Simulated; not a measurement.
# Sensitivity of the gradients in Ca2Sn with a Ca vacancy to the input

Cell: a supercell of Ca2Sn (space group Pnma) built from a Materials Project structure (computed, not necessarily an observed phase), with all atoms left at the host's positions.

Space group Cm (No. 8); a = 15.8880, b = 10.1336, c = 12.4300 Å, β = 129.72°.

```
site  Wyckoff  site symmetry       x       y       z
 Ca1       2a              m  0.7384  0.0000  0.5704
 Ca2       2a              m  0.2384  0.0000  0.5704
 Ca3       4b              1  0.5116  0.2500  0.4296
 Ca5       2a              m  0.1681  0.0000  0.9296
 Ca6       2a              m  0.6681  0.0000  0.9296
 Ca7       4b              1  0.0819  0.2500  0.0704
 Ca9       2a              m  0.4778  0.5000  0.1829
Ca10       4b              1  0.2722  0.7500  0.8171
Ca12       2a              m  0.7949  0.0000  0.3171
Ca13       2a              m  0.7949  0.5000  0.3171
Ca14       4b              1  0.9551  0.7500  0.6829
Sn16       2a              m  0.0549  0.0000  0.6093
Sn17       2a              m  0.0549  0.5000  0.6093
Sn18       4b              1  0.6951  0.7500  0.3907
Sn20       2a              m  0.9456  0.0000  0.8907
Sn21       2a              m  0.4456  0.0000  0.8907
Sn22       4b              1  0.3044  0.2500  0.1093
```

One atom of each set is listed; the run and its k-mesh use a cell of 23 atoms with edges of 10.82, 12.43, 9.42 Å.

Reference run. Level of theory: DFT, PBE, plane waves and PAW, scalar-relativistic, 420 eV cutoff, Γ-centred 3×3×3 k-points, Fermi–Dirac smearing 0.01 eV, cell charge -2.

Task: The input is changed as follows: `hamiltonian.dispersion`: not typed → d4; `accuracy`: not typed → medium. What happens to V_zz (10²¹ V/m²) and η?

Result: 

| site | V_zz reference | η reference | V_zz changed | η changed |
| --- | --- | --- | --- | --- |
| Ca1 | 1.21 | 0.10 | 1.21 | 0.10 |
| Ca2 | 1.27 | 0.02 | 1.27 | 0.02 |
| Ca3 | 0.93 | 0.54 | 0.93 | 0.54 |
| Ca5 | 1.27 | 0.05 | 1.27 | 0.05 |
| Ca6 | 1.50 | 0.12 | 1.50 | 0.12 |
| Ca7 | 0.97 | 0.29 | 0.97 | 0.29 |
| Ca9 | 1.08 | 0.18 | 1.08 | 0.18 |
| Ca10 | 0.89 | 0.80 | 0.89 | 0.80 |
| Ca12 | 0.95 | 0.32 | 0.95 | 0.32 |
| Sn16 | 2.08 | 0.45 | 2.08 | 0.45 |
| Sn21 | 4.51 | 0.93 | 4.51 | 0.93 |
| Sn22 | -3.75 | 0.53 | -3.75 | 0.53 |

All printed values agree. The table leaves out 5 of the 17 sites, with |V_zz| up to 6.60; their tensors move by 0.00 at most along any direction. The dispersion term itself leaves the density as it is. SCF iterations: 10 and 10. New warnings: dispersion switch in reach.

On the reference run: The defect repeats with the cell of 23 atoms, so it feels its images: sites between two images don't show the values beside a lone defect, and zeros or small values of η there can come from the images' arrangement. Ca and Sn carry a gradient in the pure host already, so the values there aren't the defect's effect alone. A uniform background compensates the cell's charge. Without spin–orbit coupling (the program notes it for Sn) the gradients can shift by some per cent, and by up to a factor of two, as the program warns. With a gap of 0.1 eV on this mesh, small gradients can still move by 0.1 × 10²¹ V/m² or more as the k-mesh gets denser. The neighbours have not yet relaxed around the defect (largest force 0.42 eV/Å), so a real crystal will differ.

Run times: two timed runs behind this (inputs of 23 atoms) took 81 s of wall time each, on 4 threads of Arm Neoverse V1. Launch command: `dft run input.yaml --threads 4 --pin off --max-ram 8192MiB --backend cpu --events-out ev --progress --plain --runs-dir out`. The machines were shared with other jobs. The program was a development build.
